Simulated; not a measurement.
A run of the program:

Contents of input.yaml:

```yaml
crystal:
  lattice:
    - [3.4882679803, 0.0, 0.0]
    - [-1.7441339901, 3.0209286861, 0.0]
    - [0.0, 0.0, 6.18189375]
  atoms:
    - { symbol: Se, position: [0.6666666667, 0.3333333333, 0.24321068] }
    - { symbol: Ti, position: [0.3333333333, 0.6666666667, 0.9859768] }
    - { symbol: S, position: [0.0, 0.0, 0.77081351] }
kpoints:
  mp_grid: { grid: [9, 9, 5] }
  band_path:
    path:
      - [0.0, 0.0, 0.0]
      - [0.5, 0.0, 0.0]
      - [0.3333333333, 0.3333333333, 0.0]
      - [0.0, 0.0, 0.0]
      - [0.0, 0.0, 0.5]
      - [0.5, 0.0, 0.5]
      - [0.3333333333, 0.3333333333, 0.5]
      - [0.0, 0.0, 0.5]
    npoints: 6
scf:
  occupations: { method: fermi_dirac, width: 0.05 }
hamiltonian:
  xc: lda
  pseudopotentials: { kind: all_electron, lapw: { basis_error: 0.002 } }
output:
  forces: true
  stress: true
  eigenvalues: true
```

Potentials or basis: all-electron LAPW, scalar-relativistic.

The run is started by

```sh
$ dft run input.yaml --threads 2 --pin off --max-ram 8192MiB --backend cpu --events-out ev --progress --plain --runs-dir out
```

Hardware: 2 threads of Arm Neoverse V1 (shared host).

Task: Estimate the wall time of this run.

Result: It took 19 s on 2 threads of Arm Neoverse V1 (shared host), peak memory 0.39 GiB. Counts: scf iterations 8, plane waves 561, k points 50, bands 30.
